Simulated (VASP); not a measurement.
ZrS2: single point with PBEsol

ZrS2:

```xyz
3
Lattice="3.9453 0.0000 0.0000 -1.9726 3.1418 0.0000 0.0000 0.0000 5.8857" Properties=species:S:1:pos:R:3 pbc="T T T"
Zr    0.0000    0.0000    0.0000
S     0.0000    2.0945    1.4527
S     1.9726    1.0473    4.4330
```

The cell isn't the ideal one: strain +0.0875 x Voigt [1, 0, 0, 0, 0, 0], atoms carried along.

```json
{
  "Program": "VASP 6.6.1",
  "Task": "single point",
  "Functional": "PBEsol",
  "Potentials or basis": "VASP PAW PBE potentials, release 64 (Zr_sv, S)",
  "Cutoff": "520 eV",
  "k mesh": "9 × 9 × 6",
  "Occupations": "gaussian, width 0.05 eV",
  "Spin": "no spin polarisation"
}
```

The pressure is -6.9 GPa. The largest force is 0.703 eV/Å. The band gap on the k mesh is 0.83 eV, indirect (least direct gap 1.11 eV).

Forces in eV/Å, atoms in the order of the input:
```
Zr   0.000  0.000  0.000
S    0.000  0.185 -0.678
S    0.000 -0.185  0.678
```

Stress tensor (GPa, compression positive):
```
-11.97   0.00   0.00
  0.00  -4.23   1.27
  0.00   1.27  -4.37
```

Levels at points of the mesh, in eV from the valence-band top:
```
           k point  band 9  band 10  band 11  band 12  band 13  band 14  band 15  band 16
(0.00, 0.00, 0.00)   -2.68    -0.46    -0.14     0.00     1.11     1.49     2.12     4.30
(0.00, 0.00, 0.50)   -2.63    -1.76    -0.61    -0.28     1.06     1.49     2.30     4.69
```

It took 2.5 min on 1 thread of Intel(R) Xeon(R) 6975P-C (Granite Rapids) (shared host), peak memory 0.32 GiB.

Caveat: the PAW data sets were made with another functional, which shifts forces and pressure a little; an odd mesh through Γ misses points on the zone boundary, where band edges often lie; this functional lacks dispersion, which binds the layers, so the pressure and a relaxed spacing across them are unreliable.
